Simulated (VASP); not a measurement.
SiRu:

```
Ru Si
1.0
     2.91612    0.00000    0.00000
     0.00000    2.91612    0.00000
     0.00000    0.00000    2.91612
Ru Si
1 1
Direct
  0.00000 0.00000 0.00000
  0.50000 0.50000 0.50000
```

The cell comes from a database or a generator and needn't be the stable form of this composition.

| Quantity | Value |
| --- | --- |
| Program | VASP 6.6.1 |
| Task | relaxation of cell and atoms |
| Functional | PBE |
| Potentials or basis | VASP PAW PBE potentials, release 64 (Ru_pv, Si) |
| Cutoff | 600 eV |
| k mesh | 7 × 7 × 7 |
| Occupations | fermi-dirac, width 0.05 eV |
| Spin | spin-orbit coupling, no magnetisation |

At the start: pressure 6.8 GPa; volume 12.40 Å³/atom.

Task: Where does the relaxation end?

Result: Over 3 steps the energy falls by 6.6 meV/atom and the volume is 12.72 Å³/atom (+2.6 %); space group Pm-3m (No. 221, to 0.05 Å).

Step by step:
| step | energy change (eV) | largest force (eV/Å) | pressure (GPa) | volume (Å³) |
| --- | --- | --- | --- | --- |
| 1 | 0.0000 | 0.0000 | 6.79 | 24.80 |
| 2 | 0.0351 | 0.0000 | -11.33 | 26.73 |
| 3 | -0.0131 | 0.0000 | -0.09 | 25.44 |

Final structure:
```
Ru Si
1.0
     2.94114    0.00000    0.00000
     0.00000    2.94114    0.00000
     0.00000    0.00000    2.94114
Ru Si
1 1
Cartesian
  0.0000 0.0000 0.0000
  1.4706 1.4706 1.4706
```

Cost: the PBE cell relaxation with spin-orbit coupling behind this (2 atoms in its input) took 39 s of wall time on one MPI rank of Intel Xeon 6975P-C (Granite Rapids). Launch command: `mpirun -np 1 vasp_ncl > vasp.out`. The host was shared with other jobs.
